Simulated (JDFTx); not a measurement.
Set up this calculation in JDFTx 1.7.0 (patched build), as the native input.

```yaml
Task: single point
Functional: LDA
Potentials_or_basis: PseudoDojo-SR-LDA-0.4.1-standard
Cutoff: 816 eV
Density_cutoff: 6531 eV
k_mesh: 8 × 8 × 8
Occupations: fermi-dirac, width 0.05 eV
Spin: no spin polarisation
Bands: 19
Density_cutoff_over_wavefunction_cutoff: 8
Max_SCF_steps: 100
SCF_threshold_on_the_energy: 1e-09 Ha
Solver_of_the_electrons: scf
Further_solve_for_the_empty_bands: yes
```

Crystal: HgS.

```xyz
2
Lattice="0.0000 2.7908 2.7908 2.7908 0.0000 2.7908 2.7908 2.7908 0.0000" Properties=species:S:1:pos:R:3 pbc="T T T"
Hg    0.0000    0.0000    0.0000
S     2.7908    2.7908    2.7908
```

Measurements of this composition are mostly on another form, of space group No. 152.

One way to write it, as run:

HgS.in

```
lattice \
    0.0000000000     5.2737815282     5.2737815282 \
    5.2737815282     0.0000000000     5.2737815282 \
    5.2737815282     5.2737815282     0.0000000000
coords-type Lattice
ion Hg     0.0000000000     0.0000000000     0.0000000000 1
ion S      0.5000000000     0.5000000000     0.5000000000 1

ion-species pseudo/Hg.upf
ion-species pseudo/S.upf
elec-cutoff 30 240
elec-ex-corr lda-PW
kpoint-folding 8 8 8
elec-smearing Fermi 0.0018374661
elec-n-bands 19
electronic-SCF nIterations 100 energyDiffThreshold 1e-09
electronic-minimize nIterations 30 energyDiffThreshold 1e-7
converge-empty-states yes
forces-output-coords Cartesian

dump-name run.$VAR
dump End Ecomponents EigStats BandEigs Kpoints Forces Stress ElecDensity
```

Potentials or basis: PseudoDojo-SR-LDA-0.4.1-standard.

Run with:

```console
$ jdftx -c 1 -i HgS.in -o HgS.out
```

Results of the run:

```
Pressure               : -7.4 GPa
Band gap on the k mesh : none (metal or under the smearing width)
Loewdin charges        : Hg +0.98; S -0.81 e
```

Caveat: the atomic charges don't sum to the cell's charge.

It took 78 s on 1 thread of Arm Neoverse V1 (shared host), peak memory 0.11 GiB.
